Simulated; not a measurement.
# Is this structure of CaHI stable?

Atoms and cell were relaxed at zero pressure (7.7 % in volume from the start). The relaxed cell:

```
CELL_PARAMETERS angstrom
4.02345 0.00000 0.00000
0.00000 4.02345 0.00000
0.00000 0.00000 9.68637
ATOMIC_POSITIONS crystal
Ca 0.00000 0.50000 0.12540
Ca 0.50000 0.00000 0.87460
H 0.00000 0.00000 0.00000
H 0.50000 0.50000 0.00000
I 0.00000 0.50000 0.70920
I 0.50000 0.00000 0.29080
```

Space group P4/nmm (No. 129); conventional cell a = 4.023 Å, b = 4.023 Å, c = 9.686 Å, α = 90.00°, β = 90.00°, γ = 90.00°.

Method: PBE, PAW datasets, plane waves to 420 eV, 6×6×4 Γ-centred mesh, fermi-dirac occupations of width 0.100 eV. Spin: none; no U, no spin-orbit coupling.

Problem. Where does it lie against the elements?

Solution. -1.123 eV an atom at 0 K against the elements' lowest computed crystals and the free molecules of gases, with no empirical correction.

Problem. Is it stable against splitting into other phases?

Solution. Among the phases that we computed and relaxed alike, the lowest mixture with other formulas is 50 % CaH$_{2}$ + 50 % CaI2 (shares of atoms). The cell lies 17 meV an atom below it, too near to call.

The start was: a database entry at a slightly scaled volume.

Caveats: differences under 20 meV an atom lie within the error of meshes and cutoff; the relaxation keeps the start's symmetry, so a distorted cell may lie lower; zero-point energy is left out, some tens of meV an atom in hydrides, and rivals outside our set may lie lower; no dispersion correction, which matters between weakly bound layers; no spin-orbit coupling, which can move compounds of heavy elements by tens of meV.

Run time: the run behind this (6 atoms in its input) took 61 s (wall time) on 2 threads of Arm Neoverse V1, with a peak memory of 0.49 GiB. Launch command: `dft run input.yaml --threads 2 --pin off --max-ram 2560MiB --backend cpu --events-out ev --progress --plain --runs-dir out`. The host was shared, and the program was a development build.
